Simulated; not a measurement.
The system is MnPt.

```
Pt Mn
1.0
     2.83000    0.00000    0.00000
     0.00000    2.83000    0.00000
     0.00000    0.00000    3.66000
Pt Mn
1 1
Direct
  0.50000 0.50000 0.50000
  0.00000 0.00000 0.00000
```

```yaml
Program: an electronic-structure code
Task: relaxation of cell and atoms
Functional: LDA
Potentials_or_basis: built-in PAW
Cutoff: "420 eV (not typed: the program's choice for these potentials)"
k_mesh: 9 × 9 × 7
Occupations: fermi-dirac, width 0.05 eV
Spin: collinear spin, ferromagnetic start
Starting_moments: "[0.0, 4.0] μB"
```

At the start: volume 14.66 Å³/atom.

Problem. Where does the relaxation end?

Solution. It ends after 10 steps and the volume is 12.85 Å³/atom (-12.3 %); space group P4/mmm (No. 123, to 0.05 Å); moment 2.15 μB per cell.

Step by step:
| step | energy change (eV) | largest force (eV/Å) | volume (Å³) |
| --- | --- | --- | --- |
| 1 | 0.0000 | 0.0000 | 29.31 |
| 2 | -0.0673 | 0.0000 | 26.44 |
| 3 | -0.0797 | 0.0000 | 27.00 |
| 4 | -0.0809 | 0.0000 | 26.92 |
| 5 | -0.1026 | 0.0000 | 25.51 |
| 6 | -0.1059 | 0.0000 | 25.40 |
| 7 | -0.1230 | 0.0000 | 26.10 |
| 8 | -0.1296 | 0.0000 | 25.73 |
| 9 | -0.1297 | 0.0000 | 25.70 |
| 10 | -0.1286 | 0.0000 | 25.70 |

Final structure:
```cif
data_structure
_symmetry_space_group_name_H-M 'P 1'
_symmetry_Int_Tables_number 1
_cell_length_a 2.6411
_cell_length_b 2.6411
_cell_length_c 3.6844
_cell_angle_alpha 90.000
_cell_angle_beta 90.000
_cell_angle_gamma 90.000
_cell_volume 25.70
loop_
_atom_site_label
_atom_site_type_symbol
_atom_site_fract_x
_atom_site_fract_y
_atom_site_fract_z
_atom_site_occupancy
Pt1 Pt 0.50000 0.50000 0.50000 1
Mn1 Mn 0.00000 0.00000 0.00000 1
```

Caveat: the plane-wave basis is chosen anew once the cell has moved, so the energies of steps on either side of that aren't comparable; the volume moved by -12 % from the deposited cell, more than functionals usually miss; the PAW data sets come from PBE, with cores solved anew for the run's functional, which leaves a small shift of forces and pressure.

The LDA cell relaxation behind this (2 atoms in its input) took 16 s (wall time) on 2 threads of Intel Xeon 6975P-C (Granite Rapids), with a peak memory of 0.41 GiB. The command was `dft run input.yaml --threads 2 --pin off --max-ram 5632MiB --backend cpu --events-out ev --progress --plain --runs-dir out`. The host was shared, so the time is rough. The program was a development build.
